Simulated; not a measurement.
**InAs: the effect of functional**

InAs:

```
In As
1.0
     0.00000    2.81857    2.81857
     2.81857    0.00000    2.81857
     2.81857    2.81857    0.00000
In As
1 1
Direct
  0.50000 0.50000 0.50000
  0.00000 0.00000 0.00000
```

Measurements of this composition are mostly on another form, of space group No. 216.

The cell isn't the ideal one: volume scaled by 0.94.

Alike in all runs:

- Program: an electronic-structure code
- Task: single point
- Potentials or basis: all-electron LAPW, scalar-relativistic
- Cutoff: 234 eV (chosen from the basis error)
- Basis error allowed: 0.001 eV/atom
- k mesh: 8 × 8 × 8
- Occupations: fermi-dirac, width 0.05 eV
- Spin: no spin polarisation

Task: One run gave: pressure 1.8 GPa. Which functional did it use?
A. LDA
B. r2SCAN
C. PBEsol

Result: B.

```csv
functional,pressure (GPa)
LDA,-1.3
PBEsol,0.7
r2SCAN,1.8
```

Timing: 3 timed runs behind this (inputs of 2 atoms) needed 12 to 20 s of wall time each, on one thread of AMD EPYC 7R43 (Zen 3). The hosts were shared, and the program was a development build.
